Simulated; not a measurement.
# Trial inputs on FeRh

All trials start from this input:

```yaml
crystal:
  lattice:
    - [2.99209254, 0.0, 0.0]
    - [0.0, 2.99209254, 0.0]
    - [0.0, 0.0, 2.99209254]
  atoms:
    - { symbol: Fe, position: [0.0, 0.0, 0.0], spin: 4.0 }
    - { symbol: Rh, position: [0.5, 0.5, 0.5], spin: 1.0 }
basis:
  ecutwfc: 420
kpoints:
  mp_grid: { grid: [6, 6, 6] }
hamiltonian:
  xc: pbe
scf:
  occupations: { method: gaussian, width: 0.1 }
  lower_state_search: "off"
output:
  forces: true
  stress: true
  eigenvalues: true
  populations: true
magnetization:
  spin_polarized: true
```

Command:

```bash
dft run input.yaml --threads 1 --pin off --max-ram 1331MiB --backend cpu --events-out ev --progress --plain --runs-dir out
```

The run converges in 22 SCF iterations on 20 irreducible k-points: pressure 3.22 GPa, no gap, cell moment 4.19 μB.

The inputs are trials, many of them unsound on purpose. Their numbers show the effect of the settings and aren't properties of the material. Each trial's input is given as a difference from the reference's; energies are extrapolated to zero smearing where there is one, and pressure is positive in compression.

Problem. Trial 1:

```diff
 kpoints:
-  mp_grid: { grid: [6, 6, 6] }
+  mp_grid: { grid: [2, 2, 2] }
 scf:
-  occupations: { method: gaussian, width: 0.1 }
+  occupations: { method: gaussian, width: 0.013 }
+  mixing: { beta: 0.11, ndim: 20, preconditioner: ldos }
+  initial_density: { chi_scale: 0, normalization: atom }
+  max_iter: 98
+relax:
+  adjacent_minimum: "off"
+  f_tol: 0.02
+  max_steps: 5
```

How does this run end?

Solution. The relaxation ends after 1 step and 20 SCF iterations, 0.00 meV per atom in free energy under its start, at 13.39 Å³/atom: energy 1.13 eV per atom above the reference, pressure 22.85 GPa, no gap, cell moment 5.50 μB. It warns that the SCF threshold is loose for the stress.

Problem. Trial 2:

```diff
 crystal:
   atoms:
-    - { symbol: Fe, position: [0.0, 0.0, 0.0], spin: 4.0 }
-    - { symbol: Rh, position: [0.5, 0.5, 0.5], spin: 1.0 }
+    - { symbol: Fe, position: [0.0, 0.0, 0.0] }
+    - { symbol: Rh, position: [0.5, 0.5, 0.5] }
 basis:
-  ecutwfc: 420
+  ecutwfc: 610
 kpoints:
-  mp_grid: { grid: [6, 6, 6] }
+  mp_grid: { grid: [5, 1, 3] }
 scf:
-  lower_state_search: "off"
 output:
-  populations: true
 magnetization:
+  initial_magnetization: 3.0
```

What does the program give?

Solution. The run converges in 11 SCF iterations on 6 irreducible k-points: energy 638 meV per atom below the reference, pressure 3.26 GPa, no gap, cell moment 4.45 μB. It warns that the mesh lowers the symmetry.

Problem. Trial 3 (volume scaled):

```diff
 crystal:
   lattice:
-    - [2.99209254, 0.0, 0.0]
-    - [0.0, 2.99209254, 0.0]
-    - [0.0, 0.0, 2.99209254]
+    - [3.0698437642, 0.0, 0.0]
+    - [0.0, 3.0698437642, 0.0]
+    - [0.0, 0.0, 3.0698437642]
```

What happens?

Solution. The run converges in 19 SCF iterations on 20 irreducible k-points: energy 23.6 meV per atom above the reference, pressure -9.98 GPa, no gap, cell moment 4.33 μB.

Problem. Trial 4:

```diff
 kpoints:
-  mp_grid: { grid: [6, 6, 6] }
+  mp_grid: { grid: [4, 1, 1] }
 hamiltonian:
+  dispersion: d3bjatm
+relax:
+  adjacent_minimum: "off"
+  f_tol: 0.003
+  max_steps: 10
```

What does the program give?

Solution. The relaxation ends after 1 step and 38 SCF iterations, 0.00 meV per atom in free energy under its start, at 13.39 Å³/atom: pressure -16.98 GPa, no gap, cell moment 2.57 μB. It warns that the count of filled bands differs between k-points; that the starting moments were lost; that the SCF threshold is loose for the stress; that the mesh lowers the symmetry.

Problem. Trial 5:

```diff
 crystal:
   atoms:
-    - { symbol: Fe, position: [0.0, 0.0, 0.0], spin: 4.0 }
-    - { symbol: Rh, position: [0.5, 0.5, 0.5], spin: 1.0 }
+    - { symbol: Fe, position: [0.0, 0.0, 0.0], spin: -5.0 }
+    - { symbol: Rh, position: [0.5, 0.5, 0.5], spin: -5.0 }
 basis:
-  ecutwfc: 420
+  ecutwfc: "12 Ha"
 kpoints:
-  mp_grid: { grid: [6, 6, 6] }
+  mp_grid: { kspacing: 0.93 }
 hamiltonian:
-  xc: pbe
+  xc: pbesol
 scf:
-  occupations: { method: gaussian, width: 0.1 }
+  occupations: { method: gaussian, width: room }
+  mixing: { algorithm: broyden, ndim: 12 }
+  initial_density: { chi_scale: 0, normalization: atom }
+  convergence: { dr2_threshold: "1e-3 eV" }
+  max_iter: 91
```

What happens?

Solution. The program refuses the input:

```text
Error: YAML parse error: error: line 16 column 43: expected `<number> [<unit>]`, got `room`
```

Next try, with these keys changed back:

```diff
 scf:
-  occupations: { method: gaussian, width: room }
+  occupations: { method: gaussian, width: 0.1 }
```

The run converges in 13 SCF iterations on 4 irreducible k-points: pressure -4.97 GPa, no gap, cell moment -4.41 μB. It warns that the cutoff lies under the recommended one, 420 eV for these potentials; that the SCF threshold is loose for the forces; that the state wasn't tested for a lower one; that the SCF threshold is loose for the stress.

Problem. Trial 6 (volume scaled):

```diff
 crystal:
   lattice:
-    - [2.99209254, 0.0, 0.0]
-    - [0.0, 2.99209254, 0.0]
-    - [0.0, 0.0, 2.99209254]
+    - [3.0507759197, 0.0, 0.0]
+    - [0.0, 3.0507759197, 0.0]
+    - [0.0, 0.0, 3.0507759197]
```

What does the program give?

Solution. The run converges in 18 SCF iterations on 20 irreducible k-points: energy 9.38 meV per atom above the reference, pressure -7.05 GPa, no gap, cell moment 4.32 μB.

Wall-clock times with 2 atoms in the input, where recorded: PBEsol single point, 2.4 s; PBE relaxation, 2.9 s; PBE+D3(BJ)+ATM relaxation, 4.5 s; PBE single point (4 runs), 4.4 to 7 s each. They ran on one thread (processor not recorded). The times give a sense of scale, and aren't a controlled comparison. The program was a development build.
